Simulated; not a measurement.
TiPd:

```
Pd Ti
1.0
     2.81471    0.00000    0.00000
     0.00000    2.81471    0.00000
     0.00000    0.00000    3.86576
Pd Ti
1 1
Direct
  0.50000 0.50000 0.50000
  0.00000 0.00000 0.00000
```

The cell comes from a database or a generator and needn't be the stable form of this composition.

| Item | Value |
| --- | --- |
| Program | unnamed code |
| Task | relaxation of cell and atoms |
| Functional | HF |
| Potentials or basis | built-in PAW |
| Cutoff | 420 eV (not typed: the program's choice for these potentials) |
| k mesh | 5 × 5 × 4 |
| Occupations | fermi-dirac, width 0.05 eV |
| Spin | no spin polarisation |

At the start: volume 15.31 Å³/atom.

How do energy, volume and symmetry change on relaxing?

It ends after 8 steps and the volume is 16.02 Å³/atom (+4.6 %); space group P4/mmm (No. 123, to 0.05 Å).

The path:
```csv
step,energy change (eV),largest force (eV/Å),volume (Å³)
1,0.0000,0.0000,30.63
2,0.0109,0.0000,33.39
3,-0.0276,0.0000,32.22
4,-0.0292,0.0000,32.05
5,-0.0291,0.0000,32.06
6,-0.0396,0.0000,32.06
7,-0.0397,0.0000,32.05
8,-0.0395,0.0000,32.05
```

Final structure:
```
CELL_PARAMETERS angstrom
2.84579 0.00000 0.00000
0.00000 2.84579 0.00000
0.00000 0.00000 3.95704
ATOMIC_POSITIONS crystal
Pd 0.50000 0.50000 0.50000
Ti 0.00000 0.00000 0.00000
```

Caveat: the k mesh is coarse (spacing up to 0.45 Å⁻¹), so the values aren't converged, least of all with exact exchange; the plane-wave basis is chosen anew once the cell has moved, so the energies of steps on either side of that aren't comparable; the pressure holds a Pulay correction of +1.1 GPa for the finite cutoff; the PAW data sets come from PBE, with cores solved anew for the run's functional, which leaves a small shift of forces and pressure.

The HF cell relaxation behind this (2 atoms in its input) needed 2.6 min on one NVIDIA H100 GPU, with 2 threads of AMD EPYC 7R13 (Zen 3). The host was shared with other jobs. The program was a development build.
